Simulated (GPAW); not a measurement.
# ZrO2 (Fm-3m) in GPAW: a series of runs, part 2 of 2

GPAW 26.7.0.

**4. Wannier functions, RPBE**

The input, run.py:

```python
import json
import numpy as np
from ase import Atoms
from ase.dft.bandgap import bandgap
from ase.dft.wannier import Wannier
from ase.io import write
from ase.units import GPa
from gpaw import GPAW, PW

atoms = Atoms(['Zr', 'O', 'O'],
              cell=[[0.0, 2.5450727058, 2.5450727058],
                    [2.5450727058, 0.0, 2.5450727058],
                    [2.5450727058, 2.5450727058, 0.0]],
              scaled_positions=[[0.0, 0.0, 0.0],
                                [0.75, 0.75, 0.75],
                                [0.25, 0.25, 0.25]],
              pbc=True)

calc = GPAW(mode=PW(800),
            xc='RPBE',
            kpts={'size': (9, 9, 9), 'gamma': True},
            occupations={'name': 'fermi-dirac', 'width': 0.05},
            nbands=24,
            convergence={'density': 1e-05, 'energy': 1e-05},
            maxiter=150,
            txt='gpaw.txt')
atoms.calc = calc
energy = atoms.get_potential_energy()
forces = atoms.get_forces()
stress = atoms.get_stress()
calc.write('gs.gpw')
write('result.traj', atoms)
print(f'Energy: {energy:.6f} eV')
print('Forces (eV/A):')
print(forces.round(4))
print('Stress (GPa):', (stress / GPa).round(3))
print('Fermi level:', round(calc.get_fermi_level(), 4), 'eV')
print(f'Gap: {bandgap(calc)[0]:.4f} eV, direct: {bandgap(calc, direct=True)[0]:.4f} eV')

nocc = int(round(calc.get_number_of_electrons() / 2))
full = calc.fixed_density(kpts={'size': (4, 4, 4), 'gamma': True}, symmetry='off', nbands=nocc + 6,
                          convergence={'bands': nocc}, txt='full.txt')
wan, values = None, []
for seed in range(6):  # several starts, since the search can end in a local maximum
    trial = Wannier(nwannier=nocc, calc=full, nbands=nocc, functional='var',
                    initialwannier='random' if seed == 0 else 'random', rng=np.random.RandomState(seed))
    trial.localize(tolerance=1e-6)
    values.append(trial.get_functional_value())
    print(f'start {seed}: functional {values[-1]:.5f}', flush=True)
    if values[-1] == max(values):
        wan = trial
wan.localize(step=0.1, tolerance=1e-8)
wan.translate_all_to_cell((0, 0, 0))
centres, spreads = wan.get_centers(), wan.get_spreads()
for x, s in zip(centres, spreads):
    d = np.linalg.norm(atoms.repeat(3).positions - atoms.cell.sum(0) - x, axis=1)
    print(x.round(4), f'spread {s:.4f} A^2, nearest {atoms[d.argmin() % len(atoms)].symbol} at {d.min():.3f} A')
onsite = wan.get_hopping((0, 0, 0)).diagonal().real
print('On-site energies:', onsite.round(4))
json.dump({'centres': centres.tolist(), 'spreads': spreads.tolist(), 'onsite': onsite.tolist(), 'values': values},
          open('wannier.json', 'w'))
```

Potentials or basis: the program's PAW data sets (release 1.2.1) made for this functional, pw.

On the command line:

```
$ OMP_NUM_THREADS=1 python run.py
```

gpaw.txt:

```text
__  _  _
 | _ |_)|_||  |
 |__||  | ||/\| - 26.7.0

Input parameters:
  mode=PW(ecut=800.0),
  convergence={'density': 1e-05, 'energy': 1e-05},
  kpts=MonkhorstPack(size=(9, 9, 9), gamma=True),
  maxiter=150,
  nbands=24,
  occupations=Occupations(name='fermi-dirac', width=0.05),
  xc=XC(name='RPBE')

Diagonalizing LCAO Hamiltonian
Converting LCAO to pw mode

                   O

           O

       Zr

Atoms  # Å, Bohr magnetons
|   | symbol |        x |        y |        z |    initial magnetic moments |
|---|--------|----------|----------|----------|-----------------------------|
| 0 |     Zr | 0.000000 | 0.000000 | 0.000000 | ( 0.0000,  0.0000,  0.0000) |
| 1 |      O | 3.817609 | 3.817609 | 3.817609 | ( 0.0000,  0.0000,  0.0000) |
| 2 |      O | 1.272536 | 1.272536 | 1.272536 | ( 0.0000,  0.0000,  0.0000) |

Unit cell  # Å
| periodic |        x |        y |        z |  lengths |    angles |
|----------|----------|----------|----------|----------|-----------|
|      yes | 0.000000 | 2.545073 | 2.545073 | 3.599276 | 60.000000 |
|      yes | 2.545073 | 0.000000 | 2.545073 | 3.599276 | 60.000000 |
|      yes | 2.545073 | 2.545073 | 0.000000 | 3.599276 | 60.000000 |

Number of symmetries: 48
Symmetry operations  # r_c * U_cc + t_c -> r_c
|    | kind |            matrix            |
|----|------|------------------------------|
|  0 |  σ   |  1, 0, 0,  1, 0,-1,  1,-1, 0 |
|  1 |  C2  |  1, 0, 0,  1,-1, 0,  1, 0,-1 |
|  2 |  E   |  1, 0, 0,  0, 1, 0,  0, 0, 1 |
|  3 |  σ   |  1, 0, 0,  0, 0, 1,  0, 1, 0 |
|  4 |  C4  |  1, 0,-1,  1, 0, 0,  1,-1, 0 |
|  5 |  S6  |  1, 0,-1,  1,-1, 0,  1, 0, 0 |
|  6 |  σ   |  1, 0,-1,  0, 1,-1,  0, 0,-1 |
|  7 |  C3  |  1, 0,-1,  0, 0,-1,  0, 1,-1 |
|  8 |  S6  |  1,-1, 0,  1, 0, 0,  1, 0,-1 |
|  9 |  C4  |  1,-1, 0,  1, 0,-1,  1, 0, 0 |
| 10 |  C3  |  1,-1, 0,  0,-1, 1,  0,-1, 0 |
| 11 |  σ   |  1,-1, 0,  0,-1, 0,  0,-1, 1 |
| 12 |  σ   |  0, 1, 0,  1, 0, 0,  0, 0, 1 |
| 13 |  C4  |  0, 1, 0,  0, 1,-1, -1, 1, 0 |
| 14 |  C3  |  0, 1, 0,  0, 0, 1,  1, 0, 0 |
| 15 |  S6  |  0, 1, 0, -1, 1, 0,  0, 1,-1 |
| 16 |  C2  |  0, 1,-1,  1, 0,-1,  0, 0,-1 |
| 17 |  σ   |  0, 1,-1,  0, 1, 0, -1, 1, 0 |
| 18 |  S4  |  0, 1,-1,  0, 0,-1,  1, 0,-1 |
| 19 |  C4  |  0, 1,-1, -1, 1, 0,  0, 1, 0 |
| 20 |  C3  |  0, 0, 1,  1, 0, 0,  0, 1, 0 |
| 21 |  σ   |  0, 0, 1,  0, 1, 0,  1, 0, 0 |
| 22 |  S6  |  0, 0, 1,  0,-1, 1, -1, 0, 1 |
| 23 |  C4  |  0, 0, 1, -1, 0, 1,  0,-1, 1 |
| 24 |  S4  |  0, 0,-1,  1, 0,-1,  0, 1,-1 |
| 25 |  C3  |  0, 0,-1,  0, 1,-1,  1, 0,-1 |
[... 113 lines left out ...]
    |    s |        |       3.170 |    0.688 |
    |    p |        |      18.228 |    0.598 |
    |    d |        |       0.000 |    0.619 |

    Using partial waves for O as LCAO basis

Reference energy: -101986.757761  # eV

eigensolver:
  PPCG
  Converge bands: occupied
  niter=2

density mixing:
  MSR1-Mixer
  Pratt-step length: 0.05
  Maximum mixing coefficient: 0.75
  Old densities: 10
  SVD Regularization: 0.005
  Good broyden scale: 1.0
  Trust region scale: 1.0
  Backstep threshold: 4.0
  History deletion threshold: 6.0
  Fourier metric: weight=20.0, sigma=0.015

occupation numbers:
  Fermi-Dirac:
    width: 0.0500  # eV

poisson solver:
  ecut: 6400.0  # eV

xc functional:
  name: RPBE with 2 nearest neighbor stencil

convergence criteria:
- Maximum integral of absolute [dens]ity change: 1e-05 electrons / valence electron
- Maximum [total energy] change in last 3 cyles: 1e-05 eV / valence electron
- Maximum integral of absolute [eigenst]ate change: 4e-08 eV^2 / valence electron
maximum number of iterations: 150

SCF iterations
|iter     | |      energy | eigst |  dens |
|---------|-|-------------|-------|-------|
|iter:   1| |  -30.729659 | +0.10 |       |
|iter:   2| |  -29.554176 | -1.65 | -0.80 |
|iter:   3| |  -26.616093 | -0.83 | -0.86 |
|iter:   4| |  -26.620879 | -2.56 | -1.45 |
|iter:   5| |  -26.643865 | -2.75 | -1.69 |
|iter:   6| |  -26.643315 | -4.12 | -2.69 |
|iter:   7| |  -26.643386 | -5.48 | -3.26 |
|iter:   8| |  -26.643406c| -6.19 | -3.61 |
|iter:   9| |  -26.643406c| -7.89c| -4.50 |
|iter:  10| |  -26.643406c| -8.09c| -5.02c|

Converged in 10 steps
Energy contributions relative to reference atoms: (reference = -101986.757761)

Energy contributions:
  Kinetic:          27.092497
  Coulomb:         -30.744878
  Zero:              0.648813
  External:          0.000000
  Xc:              -23.639838
  Entropy:          -0.000000
  Spinorbit:         0.000000
  ----------------------------
  Free energy:     -26.643406
  Extrapolated:    -26.643406

dipole moment: (-18.599350, -18.599350, -18.599350)  # |e|*Ang

Fermi level: 9.256
Eigenvalues  # (at kpt = [0.000, 0.000, 0.000])
| band index |      eig [eV] | occ [0-2] |
|------------|---------------|-----------|
|          0 |       -39.895 |     2.000 |
|        ... |               |           |
|          4 |        -9.968 |     2.000 |
|          5 |        -7.442 |     2.000 |
|          6 |         3.078 |     2.000 |
|          7 |         3.078 |     2.000 |
|          8 |         3.078 |     2.000 |
|          9 |         7.754 |     2.000 |
[... 8 lines left out ...]
|         18 |        22.837 |     0.000 |
|         19 |        22.837 |     0.000 |
|        ... |               |           |
|         23 |        32.019 |     0.000 |

Gap: 3.446 eV
Transition (v -> c):
  (s=0, k=29, n=11, [0.44, 0.44, -0.11]) -> (s=0, k=0, n=12, [0.00, 0.00, 0.00])
Direct/indirect transitions are different
Direct gap: 3.923 eV
Transition at: (s=0, k=0, n=11, [0.00, 0.00, 0.00])

Forces  # eV/Ang
|       x |       y |        z |
|---------|---------|----------|
| 0.00000 | 0.00000 |  0.00000 |  # Zr   0
| 0.00000 | 0.00000 | -0.00000 |  # O    1
| 0.00000 | 0.00000 | -0.00000 |  # O    2

Stress tensor  # eV/Ang^3
|         x |         y |         z |
|-----------|-----------|-----------|
| -0.043012 |  0.000000 | -0.000000 |
|  0.000000 | -0.043012 | -0.000000 |
| -0.000000 | -0.000000 | -0.043012 |

# Writing to gs.gpw (mode='')
```

stdout:

```text
Energy: -26.643406 eV
Forces (eV/A):
[[ 0.  0.  0.]
 [ 0.  0. -0.]
 [ 0.  0. -0.]]
Stress (GPa): [-6.891 -6.891 -6.891 -0.    -0.     0.   ]
Fermi level: 9.2558 eV
Gap: 3.4459 eV, direct: 3.9230 eV
start 0: functional 32.21581
start 1: functional 32.38015
start 2: functional 32.52352
start 3: functional 32.71208
start 4: functional 33.23901
start 5: functional 33.23818
[0.1239 2.5396 2.6554] spread 0.3218 A^2, nearest Zr at 0.166 A
[4.0371 3.6062 3.6064] spread 0.7610 A^2, nearest O at 0.371 A
[1.4839 1.0531 1.4839] spread 0.7611 A^2, nearest O at 0.371 A
[4.037  4.0366 4.0377] spread 0.7611 A^2, nearest O at 0.380 A
[2.5976 2.6177 4.9507] spread 0.3219 A^2, nearest Zr at 0.166 A
[3.6056 3.6063 4.0364] spread 0.7611 A^2, nearest O at 0.371 A
[1.4839 1.4839 1.0531] spread 0.7611 A^2, nearest O at 0.371 A
[2.4954 4.939  2.5122] spread 0.3244 A^2, nearest Zr at 0.162 A
[4.9644 2.6316 2.6091] spread 0.3225 A^2, nearest Zr at 0.165 A
[3.6068 4.0375 3.6061] spread 0.7611 A^2, nearest O at 0.371 A
[1.0531 1.4839 1.4839] spread 0.7612 A^2, nearest O at 0.371 A
[1.0531 1.0531 1.0531] spread 0.7611 A^2, nearest O at 0.380 A
On-site energies: [-22.6179   1.5924   1.5932   1.5933 -22.6077   1.5926   1.5937 -22.2718
 -22.5286   1.593    1.5939   1.5929]
```

Results:

| Quantity | Value |
| --- | --- |
| Free energy | -26.6434 eV |
| Pressure | 6.9 GPa |
| Band gap on the k mesh | 3.45 eV, indirect (least direct gap 3.92 eV) |
| Total Wannier spread | 7.38 Å² over 12 functions |

Levels at points of the mesh, in eV from the valence-band top:
```
           k point  band 10  band 11  band 12  band 13  band 14  band 15
(0.00, 0.00, 0.00)    -0.48    -0.48    -0.48     3.45     3.45     6.83
```

Wannier centres (Å) and spreads (Å²):
```csv
function,x,y,z,spread
1,0.124,2.540,2.655,0.322
2,4.037,3.606,3.606,0.761
3,1.484,1.053,1.484,0.761
4,4.037,4.037,4.038,0.761
5,2.598,2.618,4.951,0.322
6,3.606,3.606,4.036,0.761
7,1.484,1.484,1.053,0.761
8,2.495,4.939,2.512,0.324
9,4.964,2.632,2.609,0.323
10,3.607,4.037,3.606,0.761
11,1.053,1.484,1.484,0.761
12,1.053,1.053,1.053,0.761
```

Caveat: an odd mesh through Γ misses points on the zone boundary, where band edges often lie.

**5. Overview**

| task | level | potentials or basis | spin | k mesh | band path | band points | spin axis theta (degrees) | spin axis phi (degrees) | soc after scf | gap on the mesh (eV) |
| --- | --- | --- | --- | --- | --- | --- | --- | --- | --- | --- |
| equation of state | revPBE+D3 | the program's PAW data sets (release 1.2.1) made for this functional, pw | off | 7 × 7 × 7 | - | - | - | - | - | - |
| band structure | vdW-DF2 | GPAW PAW data sets (gpaw-data 1.2.1), pw | SOC, no magnetisation | 7 × 7 × 7 | GXWKGLUWLK,UX | 80 | 0 | 0 | second variation | 3.57 |
| Wannier functions | RPBE | the program's PAW data sets (release 1.2.1) made for this functional, pw | off | 9 × 9 × 9 | - | - | - | - | - | 3.45 |

Alike in all rows: cell as given; cutoff (eV) 800; smearing fermi-dirac 0.05 eV.

Caveats: spin-orbit coupling was added after a scalar SCF, so levels and gaps hold it while energy, forces, pressure and moments don't (some runs); this program's spin-orbit splittings come out too wide for heavy elements (some runs); the PAW data sets were made with another functional, which shifts forces and pressure a little (some runs); the mesh misses the band edges, which the band path finds closer together (some runs); an odd mesh through Γ misses points on the zone boundary, where band edges often lie (some runs).

Absolute energies hang on the potentials; compare differences alone.
